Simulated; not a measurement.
Set up this calculation, as the native input.

```
Task                : band structure
Functional          : r2SCAN
Potentials or basis : all-electron LAPW, scalar-relativistic
Cutoff              : 303 eV (chosen from the basis error)
Basis error allowed : 0.002 eV/atom
k mesh              : 10 × 10 × 6
Occupations         : fermi-dirac, width 0.05 eV
Spin                : no spin polarisation
```

Mo2C:

```
Mo C
1.0
     3.05605    0.00000    0.00000
    -1.52802    2.64662    0.00000
     0.00000    0.00000    4.63896
Mo C
2 1
Direct
  0.66667 0.33333 0.75023
  0.33333 0.66667 0.24977
  0.00000 0.00000 0.50000
```

The cell comes from a database or a generator and needn't be the stable form of this composition.

One way to write it, as run:

input.yaml

```yaml
crystal:
  lattice:
    - [3.0560497016, 0.0, 0.0]
    - [-1.5280248508, 2.6466166768, 0.0]
    - [0.0, 0.0, 4.63895685]
  atoms:
    - { symbol: Mo, position: [0.6666666667, 0.3333333333, 0.75023157] }
    - { symbol: Mo, position: [0.3333333333, 0.6666666667, 0.24976843] }
    - { symbol: C, position: [0.0, 0.0, 0.5] }
kpoints:
  mp_grid: { grid: [10, 10, 6] }
  band_path:
    path:
      - [0.0, 0.0, 0.0]
      - [0.5, 0.0, 0.0]
      - [0.3333333333, 0.3333333333, 0.0]
      - [0.0, 0.0, 0.0]
      - [0.0, 0.0, 0.5]
      - [0.5, 0.0, 0.5]
      - [0.3333333333, 0.3333333333, 0.5]
      - [0.0, 0.0, 0.5]
    npoints: 10
scf:
  occupations: { method: fermi_dirac, width: 0.05 }
hamiltonian:
  xc: r2scan
  pseudopotentials: { kind: all_electron, lapw: { basis_error: 0.002 } }
output:
  forces: true
  stress: true
  eigenvalues: true
```

Potentials or basis: all-electron LAPW, scalar-relativistic.

Launch:

```console
$ dft run input.yaml --threads 2 --pin off --max-ram 8192MiB --backend cpu --events-out ev --progress --plain --runs-dir out
```

It gave:

```
Pressure                : -0.3 GPa
Largest force           : 0.052 eV/Å
Band gap along the path : none (metal or under the smearing width)
```

It took 20 s on 2 threads of Arm Neoverse V2 (shared host), peak memory 0.53 GiB.
